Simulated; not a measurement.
**RbV3O8 — ⁸⁵Rb nuclear quadrupole resonance**

Cell: a computed structure from the Materials Project (it need not be an observed phase), taken as it stands.

Space group P2_1/m (No. 11); a = 5.0065, b = 8.4169, c = 7.9069 Å, β = 96.94°.

```csv
site,Wyckoff,site symmetry,x,y,z
Rb,2e,m,0.0630,0.2500,0.9357
V3,4f,1,0.4391,0.5541,0.6819
V7,2e,m,0.0744,0.2500,0.4259
O9,4f,1,0.1131,0.5997,0.7276
O13,4f,1,0.4315,0.5650,0.1709
O17,2e,m,0.1218,0.7500,0.4271
O19,2e,m,0.5826,0.7500,0.7522
O21,4f,1,0.6829,0.9123,0.5052
```

One atom of each set is listed.

Level of theory: DFT, r2SCAN, plane waves and PAW, scalar-relativistic, 500 eV cutoff, Γ-centred 4×3×3 k-points, Fermi–Dirac smearing 0.02 eV.

⁸⁵Rb: I = 5/2, Q = 276.0 mb (year-2017 value). Static lattice, zero field.

(1) Predict the zero-field ⁸⁵Rb lines of each site.

(2) And for ⁸⁷Rb (I = 3/2, Q = 133.5 mb) on Rb?

Results:

(1) For I = 5/2 and η = 0 the lines are 3|C_Q|/20 and twice that; η pulls their ratio below 2.

```
site  atoms  V_zz (10²¹ V/m²)  C_Q (MHz)     η  line frequencies (MHz)
  Rb      2             -4.78      -31.9  0.59              6.33, 9.03
```

(2) C_Q scales with Q to -15.4 MHz, with lines at 8.15 MHz.

The largest force is 1.0 eV/Å, so the atoms aren't at the calculated equilibrium and relaxing them would move these values. Without spin–orbit coupling (the program notes it for Rb) the gradients can shift by some per cent, and by up to a factor of two, as the program warns.

The run behind this (24 atoms in its input) needed 2.2 min on one thread of Arm Neoverse V1. Launch command: `dft run input.yaml --threads 1 --pin off --max-ram 2560MiB --backend cpu --events-out ev --progress --plain --runs-dir out`. The host was shared, and the program was a development build.
